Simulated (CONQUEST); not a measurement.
HgSe: single point with PBE

Crystal: HgSe.

```
CELL_PARAMETERS angstrom
4.29780 0.00000 0.00000
0.00000 4.29780 0.00000
0.00000 0.00000 6.07800
ATOMIC_POSITIONS crystal
Hg 0.00944 0.00677 0.99851
Hg 0.50944 0.50677 0.49851
Se 0.00518 0.50981 0.24465
Se 0.50518 0.00981 0.74465
```

The cell isn't the ideal one: atoms moved at random, drawn with an rms of 0.05 Å.

```
Program             : CONQUEST 1.3
Task                : single point
Functional          : PBE
Potentials or basis : PseudoDojo NC PBE, DZP, multi-site functions of range 12 bohr, grid cutoff 120 Ha
k mesh              : 6 × 6 × 5
Occupations         : fermi-dirac, width 0.05 eV
Spin                : no spin polarisation
```

| Property | Result |
| --- | --- |
| Pressure | 6.2 GPa |
| Largest force | 0.176 eV/Å |
| Band gap on the k mesh | none (metal or under the smearing width) |
| Mulliken charges | Hg +1.02; Se -1.02 e |

Forces on the atoms (eV/Å):
```
Hg  -0.083  0.069 -0.119
Hg  -0.083  0.069 -0.119
Se   0.066 -0.073  0.145
Se   0.066 -0.073  0.145
```

It took 98 s on 1 thread of Intel(R) Xeon(R) Platinum 8488C (Sapphire Rapids) (shared host), peak memory 0.82 GiB.

Caveat: Mulliken charges move with the basis; multi-site functions contract the basis, which raises the energy a little and makes forces and stress less exact; the basis of atomic orbitals isn't converged, which shifts pressures, moduli and gaps. The run has no spin-orbit coupling, so splittings on Hg are missing.
